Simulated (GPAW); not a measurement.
Crystal: Nb.

```
Nb
1.0
    -1.66395    1.66395    1.66395
     1.66395   -1.66395    1.66395
     1.66395    1.66395   -1.66395
Nb
1
Direct
  0.00000 0.00000 0.00000
```

* Program: GPAW 26.7.0
* Task: relaxation of cell and atoms
* Functional: PBEsol
* Potentials or basis: PAW data sets generated in the run's folder for this functional
* Cutoff: 600 eV
* Basis: pw
* k mesh: 11 × 11 × 11
* Occupations: fermi-dirac, width 0.05 eV
* Spin: no spin polarisation

At the start: pressure -8.4 GPa; volume 18.43 Å³/atom.

Question: Where does the relaxation end?

Answer: Over 3 steps the energy falls by 24.0 meV/atom and the volume is 17.51 Å³/atom (-5.0 %); space group Im-3m (No. 229, to 0.05 Å).

The path:
| step | energy change (eV) | largest force (eV/Å) | pressure (GPa) | volume (Å³) |
| --- | --- | --- | --- | --- |
| 1 | 0.0000 | 0.0000 | -8.45 | 18.43 |
| 2 | -0.0234 | 0.0000 | -1.61 | 17.68 |
| 3 | -0.0240 | 0.0000 | 0.04 | 17.51 |

Final structure:
```
Nb
1.0
    -1.63592    1.63592    1.63592
     1.63592   -1.63592    1.63592
     1.63592    1.63592   -1.63592
Nb
1
Direct
  0.00000 0.00000 0.00000
```

Caveat: the real-space grid changes only in steps as the cell moves.

The PBEsol cell relaxation behind this took 34 s on one thread of Intel Xeon Platinum 8488C (Sapphire Rapids). The host was shared, so the time is rough.
